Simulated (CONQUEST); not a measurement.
**TaSe2 under changes of volume**

One of the cells (23.469 Å³/atom); the others are scaled copies at fixed shape and fractional positions:

```
Ta Se
1.0
     3.50985    0.00000    0.00000
     0.00000    6.07923    0.00000
     0.00000    0.00000    6.59960
Ta Se
2 4
Direct
  0.00000 0.00000 0.00000
  0.50000 0.50000 0.00000
  0.00000 0.66667 0.75339
  0.50000 0.16667 0.75339
  0.00000 0.33333 0.24661
  0.50000 0.83333 0.24661
```

The cell is a database's computed one.

* Program: CONQUEST 1.3
* Functional: PBE
* Potentials or basis: PseudoDojo NC PBE, DZP, grid of 36 × 60 × 64 points
* k mesh: 8 × 5 × 4
* Occupations: fermi-dirac, width 0.05 eV
* Spin: no spin polarisation

```tsv
volume (Å³/atom)	energy over the lowest point (meV/atom)	pressure (GPa)	largest force (eV/Å)
22.061	59.74	10.3	1.621
22.531	33.49	7.6	1.239
23.000	15.28	4.9	0.899
23.469	4.40	2.6	0.589
23.939	0.00	0.5	0.273
24.408	?	?	?
24.878	8.26	-3.2	0.255
```

What does the run at 24.408 Å³/atom give?

Energy over the lowest point 1.31 meV/atom; pressure -1.4 GPa; largest force 0.006 eV/Å.

Worked out: A Birch-Murnaghan fit of order 3 (a polynomial in V^(-2/3)) to the other rows has its minimum at 24.05 Å³/atom with B0 = V·E''(V) = 100 GPa and B' = 4.4 at fixed shape and positions, which overstates the stiffness. It gives 1.48 meV/atom at 24.408 Å³/atom, against the run's 1.31, and -dE/dV = -1.4 GPa, against -1.4.

Energies are extrapolated to zero smearing.

Caveats: this functional lacks dispersion, which binds the layers, so the pressure and a relaxed spacing across them are unreliable; the basis of atomic orbitals isn't converged, which shifts pressures, moduli and gaps; forces of over 1 eV/Å show positions far from the minimum, so gaps and moduli don't describe the material at rest (some runs).

Cost: 7 timed runs behind this (PBE equation of state) took 2.6 to 2.8 min of wall time each (median 2.7 min), on one thread of Intel Xeon Platinum 8175M (Skylake/Cascade Lake). Launch command: `Conquest`. The hosts were shared, so the times are rough.
